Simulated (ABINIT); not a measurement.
Runs of ABINIT 10.8.3 (patched build) on InTe. Symmetry: I4/mcm, No. 140, tetragonal system. Conventional cell: a = 8.618 Å, b = 8.618 Å, c = 7.201 Å, α = 90.00°, β = 90.00°, γ = 90.00°. Te (site symmetry m2m) has 2 In at 2.83 Å as nearest neighbours. In (site symmetry -42m) has 4 Te at 2.83 Å as nearest neighbours. Around In (site symmetry 422) lie 2 In at 3.60 Å and 8 Te at 3.64 Å. The cell is a database's computed one.

```csv
task,level,potentials or basis,k mesh,cutoff (eV),fine-grid cutoff,mesh quality,gap on the mesh (eV),pressure (GPa),largest force (eV/Å)
single point,LDA,JTH PAW LDA v2.0,4 × 4 × 4,463,925.187 eV,not flagged,none,-,(c)
single point,PBEsol,JTH PAW PBE v2.0,2 × 2 × 2,599,1197.3 eV,coarse,-,-1.7,0.15
single point,PBE,JTH PAW PBE v2.0,3 × 3 × 3,599,1197.3 eV,not flagged,0.65,(a),(b)
single point,LDA,JTH PAW LDA v2.0,2 × 2 × 2,463,925.187 eV,coarse,-,-,0.01
band structure,LDA,JTH PAW LDA v2.0 sp,5 × 5 × 5,408,816.342 eV,not flagged,-,-2.6,0.08
```

Alike in all rows: no spin polarisation; cell as given; smearing fermi-dirac 0.05 eV.

Q: Estimate the missing entries.

A: (a) 0.7; (b) 0.24; (c) 0.03.

Caveats: some runs use coarse meshes; spin-orbit coupling is left out, which moves the levels of the heavy elements (some runs); the PAW data sets were made with another functional, which shifts forces and pressure a little (some runs); an odd mesh through Γ misses points on the zone boundary, where band edges often lie (some runs); this set keeps more shells in the core, which shifts pressures and gaps (some runs).

A k mesh can miss the band edges, and the runs leave out spin-orbit coupling on In, Te.

A gap of «none» marks a metal or a gap under the smearing width.

The runs don't all hold the same shells in valence.

Wall-clock times with 8 atoms in the input: PBEsol single point, 77 s; LDA single point (2 runs), 31 s to 2.7 min each; PBE single point, 2.4 min; LDA band structure, 13 min. They ran on one thread of Arm Neoverse V1. Launch command: `abinit run.abi > log 2>&1`. The times give a sense of scale, and aren't a controlled comparison. The hosts were shared with other jobs.
